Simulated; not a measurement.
Runs of the program on SrAs2Ru2. The structure is tetragonal, space group I4/mmm (No. 139). The conventional cell has a = 4.175 Å, b = 4.175 Å, c = 11.401 Å, α = 90.00°, β = 90.00°, γ = 90.00°. Ru (site symmetry -4m2) is surrounded by 4 As at 2.42 Å. Around Sr (site symmetry 4/mmm) lie 8 As at 3.37 Å and 8 Ru at 3.53 Å. Around As (site symmetry 4mm) lie 4 Ru at 2.42 Å. The cell is a database's computed one.

| task | level | spin | k mesh | cutoff (eV) | smearing | points for each segment of the path | gap on the mesh (eV) | pressure (GPa) | largest force (eV/Å) |
| --- | --- | --- | --- | --- | --- | --- | --- | --- | --- |
| single point | PBE | off | 9 × 9 × 9 | 420 | gaussian 0.013 eV | - | none | 2.2 | 0.36 |
| band structure | PBE | SOC, no magnetisation | 7 × 7 × 7 | 420 | fermi-dirac 0.05 eV | 14 | none | 2.3 | (b) |
| band structure | LDA | SOC, no magnetisation | 7 × 7 × 7 | 420 | fermi-dirac 0.05 eV | 14 | none | -5.5 | 0.15 |
| band structure | r2SCAN | SOC, no magnetisation | 7 × 7 × 7 | 500 | fermi-dirac 0.05 eV | 14 | none | -0.2 | (c) |
| band structure | PBEsol | SOC, no magnetisation | 7 × 7 × 7 | 420 | fermi-dirac 0.05 eV | 14 | none | -2.5 | (a) |

Alike in all rows: potentials or basis built-in PAW; cell as given.

**Question.** Fill in the values left out.

**Answer.** (a) 0.07; (b) 0.39; (c) 0.03.

Caveats: the PAW data sets come from PBE, with cores solved anew for the run's functional, which leaves a small shift of forces and pressure (some runs).

A k mesh can miss the band edges, and rows without SOC leave out spin-orbit coupling on As, Ru, Sr.

A gap of «none» marks a metal or a gap under the smearing width.

Wall times with 5 atoms in the input: PBE single point, 6 s; PBE band structure with spin-orbit coupling, 1.8 min; LDA band structure with spin-orbit coupling, 1.8 min; PBEsol band structure with spin-orbit coupling, 2 min; r2SCAN band structure with spin-orbit coupling, 2.9 min. They ran on 2 threads of Intel Xeon 6975P-C (Granite Rapids). The times give a sense of scale, and aren't a controlled comparison. The hosts were shared with other jobs. The program was a development build.
